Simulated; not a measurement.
A plane-wave DFT run (scalar-relativistic PAW potentials unless the input names others): input and command.

```yaml
crystal:
  lattice:
    - [3.8393645487, 0.0, 0.0]
    - [0.0, 3.8393645487, 0.0]
    - [0.0, 0.0, 4.7789541656]
  atoms:
    - { symbol: Ti, position: [0.5, 0.5, 0.5163978128] }
    - { symbol: Pb, position: [0.0754695131, 0.0, 1.0073242534] }
    - { symbol: O, position: [0.5, 0.5, 0.1522907012] }
    - { symbol: O, position: [0.5, 0.0, 0.6274995291] }
    - { symbol: O, position: [0.0, 0.5, 0.6274995291] }
basis:
  ecutwfc: 420
kpoints:
  mp_grid: { grid: [8, 8, 6], kspacing: 0.3 }
hamiltonian:
  xc: pbe
scf:
  occupations: { method: gaussian, width: 0.05 }
  max_iter: 100
output:
  forces: true
  eigenvalues: true
  stress: true
```

```bash
dft run input.yaml --threads 1 --pin off --max-ram 2560MiB --backend cpu --events-out ev --progress --plain --runs-dir out
```

Task: Will this input run?

Result: The program refuses it, because of a mesh typed together with a spacing (kpoints.mp_grid.kspacing: not typed → 0.3). Without that key it is accepted.

Abridged log:
```
Error: invalid value for `kpoints.mp_grid.kspacing`: mutually exclusive with `grid` — set one or the other
```